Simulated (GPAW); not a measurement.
# ZrSeS (P3m1) in GPAW: single point with LDA

Aim: the single point of ZrSeS with LDA.

Everything below comes from runs of GPAW 26.7.0. Logs are shortened: lines on timing, memory, paths and dates and some standing lists are left out, and cuts for length are marked. The log counts tension as positive stress, the text compression.

## 1. The structure

The structure is trigonal, space group P3m1 (No. 156). The conventional cell has a = 3.750 Å, b = 3.750 Å, c = 6.235 Å, α = 90.00°, β = 90.00°, γ = 120.00°. Zr (site symmetry 3m) has 3 S at 2.57 Å and 3 Se at 2.70 Å as nearest neighbours. Se (site symmetry 3m) has 3 Zr at 2.70 Å as nearest neighbours. S (site symmetry 3m) has 3 Zr at 2.57 Å as nearest neighbours.

The cell comes from a database or a generator and needn't be the stable form of this composition.

## 2. Single point, LDA

File run.py:

```python
from ase import Atoms
from ase.dft.bandgap import bandgap
from ase.io import write
from ase.units import GPa
from gpaw import GPAW, PW

atoms = Atoms(['Zr', 'Se', 'S'],
              cell=[[3.7500238339, 0.0, 0.0],
                    [-1.8750119169, 3.2476159049, 0.0],
                    [0.0, 0.0, 6.2348208942]],
              scaled_positions=[[0.0, 0.0, 0.01250955],
                                [0.6666666667, 0.3333333333, 0.75337843],
                                [0.3333333333, 0.6666666667, 0.23411203]],
              pbc=True)

calc = GPAW(mode=PW(450),
            xc='LDA',
            kpts={'size': (7, 7, 4), 'gamma': True},
            occupations={'name': 'fermi-dirac', 'width': 0.05},
            nbands=24,
            maxiter=120,
            txt='gpaw.txt')
atoms.calc = calc
energy = atoms.get_potential_energy()
forces = atoms.get_forces()
stress = atoms.get_stress()
calc.write('gs.gpw')
write('result.traj', atoms)
print(f'Energy: {energy:.6f} eV')
print('Forces (eV/A):')
print(forces.round(4))
print('Stress (GPa):', (stress / GPa).round(3))
print('Fermi level:', round(calc.get_fermi_level(), 4), 'eV')
print(f'Gap: {bandgap(calc)[0]:.4f} eV, direct: {bandgap(calc, direct=True)[0]:.4f} eV')
```

Potentials or basis: the program's PAW data sets (release 1.2.1) made for this functional, pw.

Command:

```sh
$ OMP_NUM_THREADS=1 python run.py
```

gpaw.txt:

```text
__  _  _
 | _ |_)|_||  |
 |__||  | ||/\| - 26.7.0

Input parameters:
  mode=PW(ecut=450.00000000000006),
  kpts=MonkhorstPack(size=(7, 7, 4), gamma=True),
  maxiter=120,
  nbands=24,
  occupations=Occupations(name='fermi-dirac', width=0.05),
  xc=XC(name='LDA')

Diagonalizing LCAO Hamiltonian
Converting LCAO to pw mode

            Se

        S

       Zr

Atoms  # Å, Bohr magnetons
|   | symbol |         x |        y |        z |    initial magnetic moments |
|---|--------|-----------|----------|----------|-----------------------------|
| 0 |     Zr |  0.000000 | 0.000000 | 0.077995 | ( 0.0000,  0.0000,  0.0000) |
| 1 |     Se |  1.875012 | 1.082539 | 4.697180 | ( 0.0000,  0.0000,  0.0000) |
| 2 |      S | -0.000000 | 2.165077 | 1.459647 | ( 0.0000,  0.0000,  0.0000) |

Unit cell  # Å
| periodic |         x |        y |        z |  lengths |     angles |
|----------|-----------|----------|----------|----------|------------|
|      yes |  3.750024 | 0.000000 | 0.000000 | 3.750024 |  90.000000 |
|      yes | -1.875012 | 3.247616 | 0.000000 | 3.750024 |  90.000000 |
|      yes |  0.000000 | 0.000000 | 6.234821 | 6.234821 | 120.000000 |

Number of symmetries: 6
Symmetry operations  # r_c * U_cc + t_c -> r_c
|   | kind |            matrix            |
|---|------|------------------------------|
| 0 |  σ   |  1, 1, 0,  0,-1, 0,  0, 0, 1 |
| 1 |  E   |  1, 0, 0,  0, 1, 0,  0, 0, 1 |
| 2 |  C3  |  0, 1, 0, -1,-1, 0,  0, 0, 1 |
| 3 |  σ   |  0,-1, 0, -1, 0, 0,  0, 0, 1 |
| 4 |  σ   | -1, 0, 0,  1, 1, 0,  0, 0, 1 |
| 5 |  C3  | -1,-1, 0,  1, 0, 0,  0, 0, 1 |

BZ-sampling:
  Number of BZ points: 196
  Number of IBZ points: 28

  Monkhorst-Pack size: [7, 7, 4]
  Monkhorst-Pack shift: [0.0, 0.0, 0.125]

K-points  # in reciprocal-cell coordinates
|     |                                coordinates |     weight |
|-----|--------------------------------------------|------------|
|   0 | (  0.00000000,   0.00000000,   0.00000000) | 0.00510204 |
|   1 | (  0.00000000,   0.00000000,   0.25000000) | 0.01020408 |
|   2 | (  0.00000000,   0.00000000,   0.50000000) | 0.00510204 |
|   3 | (  0.14285714,   0.00000000,  -0.25000000) | 0.03061224 |
|   4 | (  0.14285714,   0.00000000,   0.00000000) | 0.03061224 |
|   5 | (  0.14285714,   0.00000000,   0.25000000) | 0.03061224 |
|   6 | (  0.14285714,   0.00000000,   0.50000000) | 0.03061224 |
|   7 | (  0.28571429,  -0.14285714,   0.00000000) | 0.03061224 |
|   8 | (  0.28571429,  -0.14285714,   0.25000000) | 0.06122449 |
|   9 | (  0.28571429,  -0.14285714,   0.50000000) | 0.03061224 |
| ... |                                            |            |
|  27 | (  0.42857143,   0.42857143,   0.50000000) | 0.03061224 |

Plane wave coefficients: 1677
Cutoff: 450.00000000000006 eV

Spin-components: 1 (collinear spins)
Bands:           24
Projectors:      16
Spin-degeneracy: 2
Datatype:        complex128

Parallelization:
  kpt:    1
  domain: 1
  band:   1

Density:
  Valence electrons: 24.0
  Components: 1
  Grid points: [20 20 32]
  Charge: 0.0  # |e|

Potential:
  Grid points: [20 20 32]

species:
  Zr:
    name:    Zirconium
    Z:       40.0
    valence: 12
    core:    28
    charge:  0.0  # [|e|]
    compensation charges:
      type: gauss
      rc: 0.40  # [Å]
      lmax: 2
    cutoffs:
      filter: 2.39  # [Å]
      core: 1.59  # [Å]
    projectors
    | kind |    occ | energy [eV] | rcut [Å] |
    |------|--------|-------------|----------|
    |   4s |  2.000 |     -54.491 |    1.323 |
    |   5s |  2.000 |      -4.587 |    1.323 |
    |   4p |  6.000 |     -32.510 |    1.334 |
    |   5p |  0.000 |      -1.548 |    1.334 |
    |   4d |  2.000 |      -3.736 |    1.244 |
    |    d |        |      23.475 |    1.244 |

    Using partial waves for Zr as LCAO basis

  Se:
    name:    Selenium
    Z:       34.0
    valence: 6
    core:    28
    charge:  0.0  # [|e|]
    compensation charges:
      type: gauss
      rc: 0.27  # [Å]
      lmax: 2
    cutoffs:
      filter: 1.77  # [Å]
      core: 2.67  # [Å]
    projectors
    | kind |    occ | energy [eV] | rcut [Å] |
    |------|--------|-------------|----------|
    |   4s |  2.000 |     -17.472 |    0.847 |
    |   4p |  4.000 |      -6.656 |    1.005 |
    |    s |        |       9.739 |    0.847 |
    |    p |        |      20.555 |    1.005 |
    |    d |        |       0.000 |    0.847 |

    Using partial waves for Se as LCAO basis

  S:
    name:    Sulfur
    Z:       16.0
    valence: 6
    core:    10
    charge:  0.0  # [|e|]
    compensation charges:
      type: gauss
      rc: 0.24  # [Å]
      lmax: 2
    cutoffs:
      filter: 1.77  # [Å]
      core: 1.66  # [Å]
    projectors
    | kind |    occ | energy [eV] | rcut [Å] |
    |------|--------|-------------|----------|
    |   3s |  2.000 |     -17.278 |    0.974 |
    |   3p |  4.000 |      -7.106 |    0.979 |
    |    s |        |       9.933 |    0.974 |
    |    p |        |      20.105 |    0.979 |
    |    d |        |       0.000 |    0.900 |

    Using partial waves for S as LCAO basis

Reference energy: -174628.320279  # eV

eigensolver:
  PPCG
  Converge bands: occupied
  niter=2

density mixing:
  MSR1-Mixer
  Pratt-step length: 0.05
  Maximum mixing coefficient: 0.75
  Old densities: 10
  SVD Regularization: 0.005
  Good broyden scale: 1.0
  Trust region scale: 1.0
  Backstep threshold: 4.0
  History deletion threshold: 6.0
  Fourier metric: weight=20.0, sigma=0.015

occupation numbers:
  Fermi-Dirac:
    width: 0.0500  # eV

poisson solver:
  ecut: 3600.0000000000005  # eV

xc functional:
  name: None

convergence criteria:
- Maximum [total energy] change in last 3 cyles: 0.0005 eV / valence electron
- Maximum integral of absolute [dens]ity change: 0.0001 electrons / valence electron
- Maximum integral of absolute [eigenst]ate change: 4e-08 eV^2 / valence electron
maximum number of iterations: 120

SCF iterations
|iter     | |      energy | eigst |  dens |
|---------|-|-------------|-------|-------|
|iter:   1| |  -21.960652 | +0.03 |       |
|iter:   2| |  -21.818899 | -1.72 | -1.07 |
|iter:   3| |  -21.346105 | -1.39 | -1.12 |
|iter:   4| |  -21.333636 | -2.48 | -1.60 |
|iter:   5| |  -21.327786 | -3.01 | -1.87 |
|iter:   6| |  -21.324307c| -3.78 | -2.08 |
|iter:   7| |  -21.324242c| -5.02 | -3.09 |
|iter:   8| |  -21.324234c| -6.00 | -3.41 |
|iter:   9| |  -21.324234c| -7.09 | -3.92 |
|iter:  10| |  -21.324234c| -7.61c| -4.71c|

Converged in 10 steps
Energy contributions relative to reference atoms: (reference = -174628.320279)

Energy contributions:
  Kinetic:          15.258056
  Coulomb:         -18.946069
  Zero:              0.270365
  External:          0.000000
  Xc:              -17.906542
  Entropy:          -0.000089
  Spinorbit:         0.000000
  ----------------------------
  Free energy:     -21.324279
  Extrapolated:    -21.324234

dipole moment: (-6.375479, -12.149980, -20.890321)  # |e|*Ang

Fermi level: 4.975
Eigenvalues  # (at kpt = [0.000, 0.000, 0.000])
| band index |      eig [eV] | occ [0-2] |
|------------|---------------|-----------|
|          0 |       -44.485 |     2.000 |
|        ... |               |           |
|          4 |        -8.230 |     2.000 |
|          5 |        -6.971 |     2.000 |
|          6 |         0.204 |     2.000 |
|          7 |         1.796 |     2.000 |
|          8 |         1.796 |     2.000 |
|          9 |         4.467 |     2.000 |
[... 8 lines left out ...]
|         18 |        10.080 |     0.000 |
|         19 |        13.831 |     0.000 |
|        ... |               |           |
|         23 |        17.806 |     0.000 |

Gap: 0.626 eV
Transition (v -> c):
  (s=0, k=0, n=11, [0.00, 0.00, 0.00]) -> (s=0, k=21, n=12, [0.43, 0.00, 0.50])
Direct/indirect transitions are different
Direct gap: 1.171 eV
Transition at: (s=0, k=0, n=11, [0.00, 0.00, 0.00])

Forces  # eV/Ang
|        x |        y |        z |
|----------|----------|----------|
| -0.00000 | -0.00000 |  0.08723 |  # Zr   0
|  0.00000 | -0.00000 |  0.28910 |  # Se   1
| -0.00000 |  0.00000 | -0.37574 |  # S    2

Stress tensor  # eV/Ang^3
|         x |         y |         z |
|-----------|-----------|-----------|
|  0.034804 | -0.000000 |  0.000000 |
| -0.000000 |  0.034804 | -0.000000 |
|  0.000000 | -0.000000 |  0.025139 |

# Writing to gs.gpw (mode='')
```

Run time: 20 s. Hardware: 1 thread of AMD EPYC 7R43 (Zen 3), shared host; peak memory 0.17 GiB.

What came out:

```yaml
Free_energy: -21.3243 eV
Pressure: -5.1 GPa
Largest_force: 0.376 eV/Å
Band_gap_on_the_k_mesh: 0.63 eV, indirect (least direct gap 1.17 eV)
```

Forces in eV/Å, atoms in the order of the input:
```
Zr   0.000  0.000  0.087
Se   0.000  0.000  0.289
S    0.000  0.000 -0.376
```

Stress tensor (GPa, compression positive):
```
-5.58  0.00  0.00
 0.00 -5.58  0.00
 0.00  0.00 -4.03
```

Levels at points of the mesh, in eV from the valence-band top:
```csv
k point,band 8,band 9,band 10,band 11,band 12,band 13,band 14,band 15,band 16,band 17
"(0.00, 0.00, 0.00)",-2.89,-2.89,-0.22,0.00,0.00,1.17,1.17,1.86,4.59,4.59
"(0.00, 0.00, 0.50)",-2.86,-2.86,-1.86,-0.10,-0.10,1.15,1.15,2.18,4.88,4.88
```

Caveat: the cutoff is short for stress and forces, so pressures can be off by a GPa or more; an odd mesh through Γ misses points on the zone boundary, where band edges often lie.
